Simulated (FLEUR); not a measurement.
# TaCuN2 under changes of volume

One of the cells (12.377 Å³/atom); the others are scaled copies at fixed shape and fractional positions:

```
CELL_PARAMETERS angstrom
1.56800 0.90529 5.81267
-1.56800 0.90529 5.81267
0.00000 -1.81057 5.81267
ATOMIC_POSITIONS crystal
Ta 0.50000 0.50000 0.50000
Cu 0.00000 0.00000 0.00000
N 0.88100 0.88100 0.88100
N 0.11900 0.11900 0.11900
```

| Item | Value |
| --- | --- |
| Program | FLEUR MaX-R8.1 (later development tree) |
| Functional | PBEsol |
| Potentials or basis | all-electron |
| Basis | FLAPW |
| Kmax | 5.58 1/bohr |
| k mesh | 10 × 10 × 10 |
| Occupations | fermi-dirac, width 0.05 eV |
| Spin | no spin polarisation |

| volume (Å³/atom) | energy over the lowest point (meV/atom) | gap on the mesh (eV) |
| --- | --- | --- |
| 11.634 | 168.35 | 0.92 |
| 11.881 | 117.85 | 0.92 |
| 12.129 | ? | ? |
| 12.377 | 46.31 | 0.93 |
| 12.624 | 23.53 | 0.94 |
| 12.872 | 8.31 | 0.94 |
| 13.119 | 0.00 | 0.94 |

Task: What does the run at 12.129 Å³/atom give?

Result: Energy over the lowest point 77.47 meV/atom; gap on the mesh 0.93 eV.

Worked out: A Birch-Murnaghan fit of order 3 (a polynomial in V^(-2/3)) to the other rows has its minimum at 13.33 Å³/atom, just outside them, with B0 = V·E''(V) = 199 GPa and B' = 4.3 at fixed shape and positions, which overstates the stiffness. It gives 77.44 meV/atom at 12.129 Å³/atom, against the run's 77.47. A straight line through the other rows of the gap, of slope 0.202 eV per unit of ln V, gives 0.93 eV, against the run's 0.93.

Energies are extrapolated to zero smearing.

Caveats: spin-orbit coupling is left out, which moves the levels of the heavy elements.

A mesh can miss the band edges.

Timing: 7 timed runs behind this (PBEsol equation of state; inputs of 4 atoms) took 3.7 to 4.8 min of wall time each (median 4.3 min), on 4 MPI ranks of Intel Xeon 6975P-C (Granite Rapids). Launch command: `inpgen -f crystal.txt -profile fastHighL; mpirun -n 4 fleur_MPI -pe_per_kpt 1`. The hosts were shared, so the times are rough.
